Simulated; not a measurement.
**AlCu$_{3}$: energy from the work of forces and stress**

```
Al Cu
1.0
     0.00000    2.88801    2.88801
     2.88801    0.00000    2.88801
     2.88801    2.88801    0.00000
Al Cu
1 3
Direct
  0.00000 0.00000 0.00000
  0.50000 0.50000 0.50000
  0.25000 0.25000 0.25000
  0.75000 0.75000 0.75000
```

The calculation used an electronic-structure code, DFT PBE, scalar-relativistic, plane waves, PAW.

Settings: cutoff 420 eV, Γ-centred mesh 12×12×12 on the computed 4-atom cell, Gaussian smearing of 0.10 eV; no spin polarisation.

At the start the stress (GPa, compression positive, xx yy zz yz xz xy) is 5.89 5.89 5.89 0.00 0.00 0.00 and all forces are under 0.005 eV/Å. Each variant moves atoms by u and then strains the cell by ε, so an atom ends at (r + u)(1 + ε); shears are tensor components, each standing twice in ε. The starting volume is 48.18 Å³.

Variant 1: no strain, moves (Å) Cu4 (0.000, 0.090, 0.000). There the stress is 6.27 6.10 6.27 0.00 -0.07 0.00 GPa and the forces (eV/Å) are Al1 (0.00, 0.31, 0.00); Cu2 (0.00, 0.27, 0.00); Cu3 (0.00, 0.02, 0.00); Cu4 (0.00, -0.59, 0.00).

Variant 2: strain (xx yy zz yz xz xy, %) 0.29 0.29 0.29 0.00 0.00 0.00. There the stress is 4.53 4.53 4.53 0.00 0.00 0.00 GPa.

Variant 3: strain (xx yy zz yz xz xy, %) -0.94 -0.94 2.06 0.87 -0.87 0.53, moves (Å) Al1 (0.107, 0.107, 0.000); Cu2 (-0.082, -0.082, 0.000); Cu3 (-0.031, 0.006, 0.030); Cu4 (0.006, -0.031, -0.030). There the stress is 7.66 7.66 7.52 -2.07 2.07 -0.12 GPa and the forces (eV/Å) are Al1 (-0.86, -0.86, 0.00); Cu2 (0.60, 0.60, 0.00); Cu3 (0.25, 0.01, -0.09); Cu4 (0.01, 0.25, 0.09).

Variant 4: strain (xx yy zz yz xz xy, %) -0.37 -0.37 -0.37 0.00 0.00 0.00. There the stress is 7.73 7.73 7.73 0.00 0.00 0.00 GPa.

Question: Estimate each change of free energy from forces and stresses by the trapezoid rule along the path (r + tu)(1 + tε), t from 0 to 1, and compare with the computed change.

Answer: The derivative of the energy along the path is −F·u(1 + tε) for the atoms and −V σ(1 + tε)⁻¹ : ε for the cell, with F, σ and V taken at t (σ positive in compression; 1 eV/Å³ = 160.2 GPa). Averaging t = 0 and t = 1 gives, in meV per atom:
```tsv
variant	work on atoms	work on cell	sum	computed
1	6.6	0.0	6.6	6.6
2	0.0	-3.4	-3.4	-3.4
3	37.5	2.3	39.8	40.7
4	0.0	5.7	5.7	5.7
```

The rule is exact for a quadratic energy surface and overshoots a term ct³ by c/2, so the difference between the last two columns measures the net anharmonic part along the path (terms of opposite sign can cancel, and the finite basis adds a little): 0 to 2 % here.

Run times: 5 timed runs behind this (PBE single point; inputs of 4 atoms) took 3.3 to 41 s of wall time each (median 8 s), on one thread of Intel Xeon Platinum 8259CL (Skylake/Cascade Lake), where recorded. Some hosts were shared, and the program was a development build.
